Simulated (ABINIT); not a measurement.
SnPbSe2:

```
Pb Sn Se
1.0
     2.15731    1.24552    7.04472
    -2.15731    1.24552    7.04472
     0.00000   -2.49105    7.04472
Pb Sn Se
1 1 2
Direct
  0.00000 0.00000 0.00000
  0.50000 0.50000 0.50000
  0.24744 0.24744 0.24744
  0.75256 0.75256 0.75256
```

The cell comes from a database or a generator and needn't be the stable form of this composition.

```yaml
Program: ABINIT 10.8.3 (patched build)
Task: single point
Functional: PBE
Potentials_or_basis: JTH PAW PBE v2.0
Cutoff: 599 eV
k_mesh: 7 × 7 × 7
Occupations: fermi-dirac, width 0.05 eV
Spin: no spin polarisation
```

On this cell: pressure 0.9 GPa; largest force 0.020 eV/Å; band gap on the k mesh 0.08 eV, direct.

The same run follows on a disturbed copy (atoms moved at random, drawn with an rms of 0.05 Å):

```
Pb Sn Se
1.0
     2.15731    1.24552    7.04472
    -2.15731    1.24552    7.04472
     0.00000   -2.49105    7.04472
Pb Sn Se
1 1 2
Direct
  0.98951 0.01121 0.99615
  0.51116 0.49860 0.49089
  0.24486 0.25438 0.24879
  0.75017 0.75579 0.75077
```

What does the disturbed cell give?

The energy moves by +2.1 meV/atom; pressure 1.0 GPa; largest force 0.155 eV/Å; band gap on the k mesh 0.14 eV, direct.

Forces on the atoms (eV/Å):
```
Pb   0.087  0.019  0.099
Sn  -0.066 -0.018 -0.098
Se   0.004  0.007 -0.154
Se  -0.025 -0.007  0.153
```

Caveats: spin-orbit coupling is left out, which as a rule narrows the gap of such compounds by several tenths of an eV; an odd mesh through Γ misses points on the zone boundary, where band edges often lie.

Run times: of two timed runs behind this (PBE single point; inputs of 4 atoms), the shorter took 5.3 min of wall time and the longer 21 min, on one thread of Arm Neoverse V2. Launch command: `abinit run.abi > log 2>&1`. The hosts were shared with other jobs.
